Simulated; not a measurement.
**Calculated with an electronic-structure code: K₂Te, settings compared**

input.yaml:

```yaml
crystal:
  lattice:
    - [0.0, 4.083533, 4.083533]
    - [4.083533, 0.0, 4.083533]
    - [4.083533, 4.083533, 0.0]
  atoms:
    - { symbol: Te, position: [0.0, 0.0, 0.0] }
    - { symbol: K, position: [0.25, 0.25, 0.25] }
    - { symbol: K, position: [0.75, 0.75, 0.75] }
  symmetry: { tolerance: 0.0003 }
kpoints:
  mp_grid: { grid: [4, 4, 4], shift: [0, 0, 0] }
magnetization:
  spin_polarized: false
scf:
  occupations: { method: cold, width: 0.2489 }
hamiltonian:
  pseudopotentials: { kind: paw }
  xc: pbe
basis:
  ecutwfc: 420
output:
  forces: true
  stress: true
  eigenvalues: true
  write_density: true
  write_potential: true
  elf: true
  volumetric_format: npy
relax:
  max_steps: 40
  cell: {}
```

The command:

```bash
dft run input.yaml --threads 1 --pin off --max-ram 2560MiB --backend cpu --events-out ev --progress --plain --runs-dir out
```

Origin of the cell: a database entry, scaled a little.

Output of this run (shortened):

```
SCF iter   1: F=—  HF=-10058.631467 eV  Δρ=2.99e-4  dr2=1.58e-4
SCF iter   2: F=—  HF=-10058.630331 eV  S|Δr|=   1.90e-9  Δρ=2.57e-4  dr2=1.20e-4
SCF iter   3: F=—  HF=-10058.630404 eV  S|Δr|=  1.55e-11  Δρ=1.29e-4  dr2=2.27e-5
SCF iter   4: F=—  HF=-10058.630535 eV  S|Δr|=   1.60e-9  Δρ=5.89e-5  dr2=3.75e-6
SCF iter   5: F=—  HF=-10058.630537 eV  S|Δr|=  1.56e-10  Δρ=3.84e-5  dr2=1.84e-6
SCF iter   6: F=-10058.630536 eV  HF=-10058.630536 eV  S|Δr|=  1.61e-10  Δρ=5.12e-6  dr2=2.93e-8
relax step   1: F+E_penalty+E_count = -10058.630536 eV  Δ(F+E_penalty+E_count) = +0.000e0 eV  max|allowed force component| = 1.079e-17 eV/Å  Δτ_max = 0.0000 Å  P = +0.327 GPa  Ω = 136.188 Å³ […]
relax step   2: F+E_penalty+E_count = -10058.632736 eV  Δ(F+E_penalty+E_count) = -2.200e-3 eV  max|allowed force component| = 1.542e-17 eV/Å  Δτ_max = 0.0000 Å  P = +0.179 GPa  Ω = 137.618 Å³ […]
relax step   3: F+E_penalty+E_count = -10058.633692 eV  Δ(F+E_penalty+E_count) = -9.558e-4 eV  max|allowed force component| = 2.467e-17 eV/Å  Δτ_max = 0.0000 Å  P = +0.007 GPa  Ω = 139.389 Å³ […]
relax step   4: F+E_penalty+E_count = -10058.633794 eV  Δ(F+E_penalty+E_count) = -1.020e-4 eV  max|allowed force component| = 2.930e-17 eV/Å  Δτ_max = 0.0000 Å  P = +0.007 GPa  Ω = 139.389 Å³  stress off target by 6.84e-3 GPa […]
SCF 4 converged in 8 iterations: F = -10058.633794 eV  dr2 = 1.83e-13
basis re-selected at this cell: Δ(F+E_penalty+E_count) = -1.020e-4 eV, ΔP = -0.000 GPa vs the last step (what re-selecting the basis moved, of the pressure what is left beyond the Pulay corre […]
SCF converged after 8 iterations
Stability not checked: this state was not tested for a lower state beside it, because cold or Methfessel-Paxton smearing, or corrected tetrahedra, fill the levels in a way that the test cannot read (fill_not_monotonic; […]
Free energy (F): -10058.633794 eV
F+E_penalty+E_count: -10058.633794 eV  (lagrangian_ev)
Harris-Foulkes:  -10058.633794 eV  (|F-HF|=1.82e-12)
Internal energy: -10058.633794 eV  (E = F + TS)
E sigma→0 (E₀):  -10058.633794 eV
Fermi energy:    3.709700 eV
--- Per-component energies (eV) ---
  E_band       = -553.755456
  E_kinetic    = 688.662055
  E_local      = -3127.934094  (includes V_loc(G=0)·N_el)
  E_nonlocal   = -284.346035
  E_hartree    = 1521.599363
  E_xc         = -394.881989
  E_vxc        = -434.267290  (∫ρ·V_xc dr)
  E_paw        = -6226.771484  (= ΣΔE_a)
  E_vpaw       = -439.068647  (= ΣTr[D̂ρ^β])
  E_aug_tail   = -0.000148  (compensation charges beyond the density's cutoff)
  E_ewald      = -2234.961463
  E_smearing   = 0.000000  (= −TS)
  E_count      = -0.000000  (occupations off the electron count; not in F)
  Σ components = -10058.633794   (vs F -10058.633794, Δ=0.00e0)
--- Forces (eV/Å), atoms counted from 1 ---
  atom   1  Te    -0.000000     0.000000    -0.000000
  atom   2  K     -0.000000     0.000000     0.000000
  atom   3  K      0.000000    -0.000000    -0.000000
  max |Σ_I F_I| component: 9.25e-18 eV/Å
--- Stress (GPa, compression-positive) ---
        0.006839      -0.000000      -0.000000
       -0.000000       0.006839      -0.000000
       -0.000000       0.000000       0.006839
  P = ⅓ Tr σ = 0.0068 GPa (0.068 kbar)
--- Relaxed structure (3 steps of the walk, 3 accepted, 1 SCFs on fresh bases) ---
  F+E_penalty+E_count = -10058.633794 eV   max|allowed force component| = 2.930e-17 eV/Å   (the final SCF, on the basis selected at the relaxed cell)
  beside F it holds: electron-count term
  cell:  # Å, volume = 139.3893 Å³
    - [0.0, 4.115284, 4.115284]
    - [4.115284, 0.0, 4.115284]
    - [4.115284, 4.115284, 0.0]
  atoms:
    - { symbol: Te, position: [0.0, 0.0, 0.0] }
    - { symbol: K, position: [0.25, 0.25, 0.25] }
    - { symbol: K, position: [0.75, 0.75, 0.75] }
```

The same input was run again with these changes:

1. `crystal.symmetry` { tolerance: 0.0003 } → { detect: false }; `kpoints.mp_grid.grid` [4, 4, 4] → [2, 2, 2]; `scf.occupations.width` 0.2489 → default; `scf.occupations.method` cold → tetrahedron_uncorrected
2. `basis.xc_grid` default → 3; `kpoints.mp_grid.grid` [4, 4, 4] → [6, 6, 6]
3. `hamiltonian.dispersion` default → d3bjatm; `basis.ecutwfc` 420 → "250 eV"; `hamiltonian.xc` pbe → pbesol
4. `scf.occupations.width` 0.2489 → default; `scf.occupations.method` cold → tetrahedron; `scf.mixing.algorithm` default → msr1; `scf.mixing.beta` default → 0.3

```tsv
run	end	SCF iterations	volume (Å³/atom)	max force component (eV/Å)	moment (μB)	ΔE(σ→0) (meV/atom)
base	converged	23	46.46	0.000	–	0
1	converged	23	46.83	0.000	–	40.28
2	converged	24	46.46	0.000	–	-0.24
3	converged	103	41.68	0.000	–	–
4	converged	32	46.46	0.000	–	0.00
```

Energies are compared only where functional, datasets, charge and starting cell are the same.

Not properties of the system: run 1 (too coarse or loose: `kpoints.mp_grid.grid` = [2, 2, 2]), run 3 (too coarse or loose: `basis.ecutwfc` = "250 eV").

Caveats of the base run: no spin-orbit coupling, though heavy elements are present; the relaxation held the start's symmetry, so the end may be a saddle point; wide smearing.

Run 1: forces and stress under tetrahedra may miss the slope of the energy; the displaced walk ended near the symmetry of the start; the program displaced the start to leave a saddle point.
Run 3: the cutoff lies below the datasets' advice.
Run 4: forces and stress under tetrahedra may miss the slope of the energy.

Time of the base run: 4.1 s on 1 thread of Intel(R) Xeon(R) 6975P-C (Granite Rapids), with other jobs on the host, peak memory 0.48 GiB, from the program's own first density.
